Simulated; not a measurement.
The system is LaC2.

```
CELL_PARAMETERS angstrom
-1.96700 1.96700 3.28600
1.96700 -1.96700 3.28600
1.96700 1.96700 -3.28600
ATOMIC_POSITIONS crystal
La 0.00000 0.00000 0.00000
C 0.59700 0.59700 0.00000
C 0.40300 0.40300 0.00000
```

```yaml
Program: an electronic-structure code
Task: single point
Functional: PBE
Potentials_or_basis: built-in PAW
Cutoff: "420 eV (not typed: the program's choice for these potentials)"
k_mesh: 10 × 10 × 10
Occupations: fermi-dirac, width 0.05 eV
Spin: no spin polarisation
```

On this cell: pressure 2.2 GPa; largest force 1.256 eV/Å; band gap on the k mesh none (metal or under the smearing width).

The same run follows on a disturbed copy (atoms moved at random, drawn with an rms of 0.05 Å):

```xyz
3
Lattice="-1.9670 1.9670 3.2860 1.9670 -1.9670 3.2860 1.9670 1.9670 -3.2860" Properties=species:S:1:pos:R:3 pbc="T T T"
La    0.0027   -0.0396   -0.0087
C     0.0189   -0.0361    3.9078
C    -0.0197    0.0039    2.6208
```

Q: What changes?

A: The energy (extrapolated to zero smearing) moves by -1.4 meV/atom; pressure 1.3 GPa; largest force 0.460 eV/Å; band gap on the k mesh none (metal or under the smearing width).

Forces in eV/Å, atoms in the order of the input:
```
La  -0.018  0.137 -0.101
C   -0.090  0.034  0.449
C    0.108 -0.171 -0.349
```

Stress tensor (GPa, compression positive):
```
 0.98 -0.04  0.20
-0.04  0.96 -0.20
 0.20 -0.20  1.88
```

Caveats: forces of over 1 eV/Å show positions far from the minimum, so gaps and moduli don't describe the material at rest (some runs).

Cost: of two timed runs behind this (PBE single point; inputs of 3 atoms), the shorter needed 7.7 s of wall time and the longer 49 s, on one thread of Intel Xeon at 2.3 GHz. Launch command: `dft run input.yaml --threads 1 --pin off --max-ram 3584MiB --backend cpu --events-out ev --progress --plain --runs-dir out`. The hosts were shared, and the program was a development build.
